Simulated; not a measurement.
# FeBiO3 (R-3m): single point with LDA

Aim: the single point of FeBiO3 with LDA.

Everything below comes from runs of the program. Logs are shortened: lines on timing, memory, paths and dates and some standing lists are left out, and cuts for length are marked.

## 1. Starting point

The structure is trigonal, space group R-3m (No. 166). The conventional cell has a = 5.569 Å, b = 5.569 Å, c = 6.893 Å, α = 90.00°, β = 90.00°, γ = 120.00°. Bi (site symmetry -3m) has 12 O at 2.78 to 2.80 Å as nearest neighbours. Fe (site symmetry -3m) has 6 O at 1.98 Å as nearest neighbours. Around O (site symmetry 2/m) lie 2 Fe at 1.98 Å.

Measurements of this composition are mostly on another form, of space group No. 161.

## 2. Single point, LDA, collinear spin, ferromagnetic start

File input.yaml:

```yaml
crystal:
  lattice:
    - [2.7847143978, 1.6077556072, 2.2975621059]
    - [-2.7847143978, 1.6077556072, 2.2975621059]
    - [0.0, -3.2155112144, 2.2975621059]
  atoms:
    - { symbol: Bi, position: [0.0, 0.0, 0.0] }
    - { symbol: Fe, position: [0.5, 0.5, 0.5], spin: 3.0 }
    - { symbol: O, position: [0.5, 0.5, 0.0] }
    - { symbol: O, position: [0.5, 0.0, 0.5] }
    - { symbol: O, position: [0.0, 0.5, 0.5] }
hamiltonian:
  xc: lda
  pseudopotentials: { kind: paw }
magnetization:
  spin_polarized: true
kpoints:
  mp_grid: { grid: [7, 7, 7] }
scf:
  occupations: { method: gaussian, width: 0.02 }
output:
  forces: true
  stress: true
  eigenvalues: true
  write_density: true
  write_potential: true
  elf: true
  volumetric_format: npy
```

Potentials or basis: built-in PAW.

Command:

```bash
$ dft run input.yaml --threads 2 --pin off --max-ram 5632MiB --backend cpu --events-out ev --progress --plain --runs-dir out
```

Standard output:

```text
Warning: RAYON_NUM_THREADS=2 ignored (pool sized by the plan → 2); use --threads N
Engine: dft, aarch64-unknown-linux-gnu
Pseudopotentials: kind: paw
Pseudopotential: Bi, paw, valence charge 15, recommended cutoff 420 eV (normal), Bi.paw
Pseudopotential: Fe, paw, valence charge 16, recommended cutoff 420 eV (normal), Fe.paw
Pseudopotential: O, paw, valence charge 6, recommended cutoff 420 eV (normal), O.paw
Functional definition: SPW92
  exchange = slater_x
  correlation = pw_c
Crystal: 5 atoms, lattice volume = 61.719 Å³
Basis set: ecut = 420 eV, 1213 PW (Γ)
Bands: 32, of which v1, the nominal top of the filled ones, is band 25 counted from 1 (24 counted from 0)
Symmetry: 12 space group operations
Space group: R-3m (ITA 166), of the structure as read, at distance tolerance 4.0e-5 Å
Magnetic group: BNS 166.97 (UNI 1327), of the structure as read, at distance tolerance 4.0e-5 Å
k-points: 44 of 343
Non-local potential: Bi, projectors of the file, l = 0: 2, l = 1: 2, l = 2: 2, l = 3: 2
Non-local potential: Fe, projectors of the file, l = 0: 3, l = 1: 2, l = 2: 3, l = 3: 1
Non-local potential: O, projectors of the file, l = 0: 2, l = 1: 2, l = 2: 1
PAW form: soft (Blöchl's): semilocal exchange-correlation on the pseudo side does not see the compensation charge
PAW frozen core: Bi, regenerated for the run's functional, and the local potential with it (the file was generated under x = pbe(κ = 0.804, μ = 0.2195149727645171), c = pbe(β = 0.06672455060314922))
PAW frozen core: Fe, regenerated for the run's functional, and the local potential with it (the file was generated under x = pbe(κ = 0.804, μ = 0.2195149727645171), c = pbe(β = 0.06672455060314922))
PAW frozen core: O, regenerated for the run's functional, and the local potential with it (the file was generated under x = pbe(κ = 0.804, μ = 0.2195149727645171), c = pbe(β = 0.06672455060314922))
PAW one-centre angular grid: Bi, 590 points (default); XC on 64 Gauss nodes
PAW one-centre angular grid: Fe, 590 points (default); XC on 64 Gauss nodes
PAW one-centre angular grid: O, 110 points (default); XC on 64 Gauss nodes
Initial density: superposition of atomic densities (chi_scale 0.1, normalization cell, long waves kept (reshape's long-wave potential 0.01 eV rms))
Starting moments: Σ|m| = 3 μB on 1 of 5 sites
Initial wavefunctions: pseudopotential atomic-orbital guess
Functional: x = slater, c = lda
SCF iter   1: F=—  HF=-18169.018114 eV  |F-HF|=—  |Δ(HF+E_count)|=         —  Δρ=5.21e-2 (↑5.21e-2 ↓4.05e-2)  dr2=5.19e0  dr2_m=1.31e-1  M=3.134 μB ∫|m|=3.147 μB  β_m=0.30  ethr=3.10e-3  ⟨swp⟩=5.3  Hψ=10373  notcnv=0
Mixer restart at iter 1: flushing history
preconditioner: auto → Kerker (q_TF=auto, 2.625 Å⁻¹)  [metal: Δε(μ)=0.002 eV  Ē_g=14.966 eV  σ=0.020 eV  W_gap=0.06  n_scr=18 (ndim 8)  ℏωp=30.3 eV  f_vac=0.000  D(μ)=5.24/eV (n_scr^D=80)]
spin=Collinear: Kerker preconditioning applied to the charge; magnetization (m = ρ↑ − ρ↓) channel mixes plain (no charge-response kernel on spin).
SCF iter   2: F=—  HF=-18169.303028 eV  |F-HF|=—  |Δ(HF+E_count)|=   2.85e-1  Δρ=2.71e-2 (↑2.71e-2 ↓2.34e-2)  dr2=1.90e0  dr2_m=5.78e-2  M=3.134 μB ∫|m|=3.147 μB  β_m=0.43  ethr=3.10e-3  ⟨swp⟩=2.8  Hψ=5516  notcnv=0  defer=155
SCF iter   3: F=—  HF=-18169.282005 eV  |F-HF|=—  |Δ(HF+E_count)|=   2.10e-2  Δρ=1.36e-2 (↑1.21e-2 ↓1.36e-2)  dr2=6.60e-1  dr2_m=9.66e-3  M=3.134 μB ∫|m|=3.149 μB  β_m=0.59  ethr=3.10e-3  ⟨swp⟩=2.0  Hψ=3569  notcnv=0  defer=160
SCF iter   4: F=—  HF=-18169.083223 eV  |F-HF|=—  |Δ(HF+E_count)|=         —  Δρ=8.70e-3 (↑5.90e-3 ↓8.70e-3)  dr2=7.58e-2  dr2_m=3.46e-3  M=3.176 μB ∫|m|=3.210 μB  β_m=0.59  ethr=1.35e-3  ⟨swp⟩=2.2  Hψ=4420  notcnv=0  defer=161
Mixer restart at iter 4: flushing history
SCF iter   5: F=—  HF=-18169.115387 eV  |F-HF|=—  |Δ(HF+E_count)|=         —  Δρ=7.17e-3 (↑4.00e-3 ↓7.17e-3)  dr2=2.08e-2  dr2_m=1.37e-2  M=3.246 μB ∫|m|=3.274 μB  β_m=0.59  ethr=1.55e-4  ⟨swp⟩=3.1  Hψ=5741  notcnv=0  defer=161
Mixer restart at iter 5: flushing history
SCF iter   6: F=—  HF=-18169.129396 eV  |F-HF|=—  |Δ(HF+E_count)|=   1.40e-2  Δρ=4.74e-3 (↑1.98e-3 ↓4.74e-3)  dr2=7.76e-3  dr2_m=5.01e-3  M=3.257 μB ∫|m|=3.285 μB  β_m=0.79  ethr=4.24e-5  ⟨swp⟩=2.0  Hψ=3510  notcnv=0  defer=160
SCF iter   7: F=—  HF=-18169.139765 eV  |F-HF|=—  |Δ(HF+E_count)|=   1.04e-2  Δρ=1.92e-3 (↑1.92e-3 ↓1.60e-3)  dr2=3.74e-3  dr2_m=3.57e-5  M=3.257 μB ∫|m|=3.288 μB  β_m=0.69  ethr=1.58e-5  ⟨swp⟩=2.2  Hψ=5513  notcnv=0  defer=160
SCF iter   8: F=—  HF=-18169.139253 eV  |F-HF|=—  |Δ(HF+E_count)|=   5.11e-4  Δρ=3.92e-4 (↑3.92e-4 ↓2.90e-4)  dr2=4.20e-4  dr2_m=4.84e-6  M=3.257 μB ∫|m|=3.288 μB  β_m=0.65  ethr=7.63e-6  ⟨swp⟩=2.0  Hψ=5630  notcnv=0  defer=159
SCF iter   9: F=—  HF=-18169.139171 eV  |F-HF|=—  |Δ(HF+E_count)|=   8.22e-5  Δρ=1.68e-4 (↑1.68e-4 ↓1.33e-4)  dr2=4.42e-5  dr2_m=5.42e-7  M=3.257 μB ∫|m|=3.287 μB  β_m=0.80  ethr=8.57e-7  ⟨swp⟩=2.0  Hψ=3614  notcnv=0  defer=159
SCF iter  10: F=—  HF=-18169.139182 eV  |F-HF|=—  |Δ(HF+E_count)|=   1.08e-5  Δρ=6.44e-5 (↑6.44e-5 ↓3.71e-5)  dr2=4.78e-6  dr2_m=3.08e-7  M=3.257 μB ∫|m|=3.287 μB  β_m=0.90  ethr=9.02e-8  ⟨swp⟩=2.2  Hψ=3852  notcnv=0  defer=159
SCF iter  11: F=—  HF=-18169.139181 eV  |F-HF|=—  |Δ(HF+E_count)|=   7.00e-7  Δρ=2.88e-5 (↑2.46e-5 ↓2.88e-5)  dr2=1.37e-6  dr2_m=9.30e-9  M=3.257 μB ∫|m|=3.287 μB  β_m=0.95  ethr=9.75e-9  ⟨swp⟩=2.2  Hψ=4587  notcnv=0  defer=159
SCF iter  12: F=—  HF=-18169.139181 eV  |F-HF|=—  |Δ(HF+E_count)|=   1.99e-7  Δρ=6.93e-6 (↑6.39e-6 ↓6.93e-6)  dr2=8.82e-8  dr2_m=3.55e-10  M=3.257 μB ∫|m|=3.287 μB  β_m=0.97  ethr=2.79e-9  ⟨swp⟩=2.0  Hψ=3442  notcnv=0  defer=159
SCF iter  13: F=-18169.139181 eV  HF=-18169.139181 eV  |F-HF|=1.85e-8  |Δ(HF+E_count)|=   5.70e-9  Δρ=3.76e-6 (↑1.69e-6 ↓3.76e-6)  dr2=2.26e-8  dr2_m=7.80e-10  M=3.257 μB ∫|m|=3.287 μB  ethr=1.80e-10  ⟨swp⟩=12.4  Hψ=19783  notcnv=0
SCF 1 converged in 13 iterations: F = -18169.139181 eV  dr2 = 2.26e-8
SCF converged after 13 iterations
Magnetization: 3.2566 μB (26.1283 up, 22.8717 down)
Absolute magnetization: 3.2882 μB (∫|ρ↑−ρ↓|, with the PAW one-centre terms)
Spin contamination: 0.0708 ħ² per cell (⟨S²⟩ above its minimum at these occupations)
Per-site moments (μB) at R_I (Å): [(-0.0008542991486909473, 1.1486946890974812), (2.6947376170720165, 0.8151000000080928), (0.09632550698809972, 0.8151000000080928), (0.09632550698809973, 0.8151000000080928), (0.09632550698810052, 0.8151000000080928)]
Free energy (F): -18169.139181 eV
Harris-Foulkes:  -18169.139181 eV  (|F-HF|=1.85e-8)
Internal energy: -18169.138817 eV  (E = F + TS)
E sigma→0 (E₀):  -18169.138999 eV
Entropy (-TS):   -0.000365 eV (-0.073 meV/atom)
Fermi energy:    12.153318 eV
--- Per-component energies (eV) ---
  E_band       = -365.293790
  E_kinetic    = 1155.628267
  E_local      = -4882.865874  (includes V_loc(G=0)·N_el)
  E_nonlocal   = 941.806492
  E_hartree    = 1841.351103
  E_xc         = -481.216381
  E_vxc        = -570.611573  (∫ρ·V_xc dr)
  E_paw        = -12095.635251  (= ΣΔE_a)
  E_vpaw       = -691.951206  (= ΣTr[D̂ρ^β])
  E_aug_tail   = 0.007474  (compensation charges beyond the density's cutoff)
  E_ewald      = -4648.902063
  E_core_change = 0.687415  (= ΣΔE_core)
  E_smearing   = -0.000365  (= −TS)
  E_closure    = 0.000000  (closes the sum)
  Σ components = -18169.139181   (vs F -18169.139181, Δ=0.00e0)
--- Forces (eV/Å), atoms counted from 1 ---
  atom   1  Bi     0.00000000    -0.00000000     0.00000000
  atom   2  Fe    -0.00000000     0.00000000    -0.00000000
  atom   3  O      0.00000000    -0.00000000     0.00000000
  atom   4  O     -0.00000000     0.00000000     0.00000000
  atom   5  O     -0.00000000    -0.00000000     0.00000000
  max |Σ_I F_I| component: 2.89e-29 eV/Å
--- Stress (GPa, compression-positive) ---
      -21.274460      -0.000000      -0.000000
       -0.000000     -21.274460      -0.000000
       -0.000000      -0.000000     -22.343226
  P = ⅓ Tr σ = -21.6307 GPa (-216.307 kbar)
--- Band table (eV; the first three rows and the last of 88) ---
  k-point 0 ↑: bands = ["-76.9030", "-43.3006", "-43.2991", "-43.2991", "-12.0182", "-12.0182", "-11.9590", "-11.9580", "-11.9580", "-7.5031", "-5.6002", "-5.6002", "1.4736", "5.8779", "5.8779", "5.9011", "8.7861", "8.7861", "8.7916", "9.0442", "9.0442", "9.0861", "9.2727", "9.3291", "9.3291", "9.8224", "9.8224", "15.7136", "15.8219", "15.8219", "19.3134", "19.3321"]
  k-point 1 ↑: bands = ["-76.9030", "-43.3007", "-43.2993", "-43.2991", "-12.0160", "-12.0103", "-11.9616", "-11.9608", "-11.9581", "-7.4028", "-5.6460", "-5.6018", "1.2837", "5.9627", "5.9731", "5.9905", "8.2854", "8.2933", "8.6173", "8.7892", "8.9906", "9.2162", "9.2952", "9.6058", "9.6244", "9.8225", "10.7049", "14.8197", "15.5135", "15.5875", "19.6428", "19.6565"]
  k-point 2 ↑: bands = ["-76.9030", "-43.3010", "-43.2995", "-43.2991", "-12.0112", "-11.9926", "-11.9678", "-11.9671", "-11.9577", "-7.1312", "-5.7996", "-5.6053", "0.9316", "5.7466", "6.2383", "6.2564", "7.6884", "7.6968", "8.6575", "8.7922", "8.8398", "9.3304", "9.4062", "9.8226", "10.0484", "10.0681", "11.5244", "13.2036", "15.0089", "15.0956", "20.4176", "20.5809"]
  k-point 43 ↓: bands = ["-73.6304", "-40.1348", "-40.1328", "-40.1328", "-12.0043", "-12.0031", "-12.0026", "-11.9481", "-11.9480", "-5.6422", "-5.5690", "-5.5413", "1.1164", "4.9242", "5.1735", "5.1742", "5.5478", "6.7828", "6.7831", "10.2544", "10.2712", "10.3151", "12.4374", "12.5061", "12.5172", "15.2821", "15.5325", "15.5884", "15.6299", "15.6347", "21.0375", "21.0602"]
```

Run time: 10 s. Hardware: 2 threads of Arm Neoverse V1, shared host; peak memory 0.44 GiB.

What came out:

```
Free energy            : -18169.1392 eV
Pressure               : -21.6 GPa
Band gap on the k mesh : none (metal or under the smearing width)
Net moment             : 3.26 μB per cell
Absolute moment        : 3.29 μB per cell
Site moments           : Bi -0.00; Fe +2.69; O +0.10 μB
```

Stress tensor (GPa, compression positive):
```
-21.27   0.00   0.00
  0.00 -21.27   0.00
  0.00   0.00 -22.34
```

Caveat: so large a pressure means that the cell lies far from this level's equilibrium, or that cutoff or potentials fall short; the pressure holds a Pulay correction of +0.8 GPa for the finite cutoff; spin-orbit coupling is left out, which moves the levels of the heavy elements; a cell with one magnetic atom can't hold antiferromagnetic order, which such compounds often take; semilocal functionals often make such compounds metallic where correlation or magnetic order opens a gap, which also shifts bond lengths; the PAW data sets come from PBE, with cores solved anew for the run's functional, which leaves a small shift of forces and pressure. With open d or f shells a metallic result of LDA can be an artefact of self-interaction; +U or a hybrid may open a gap.
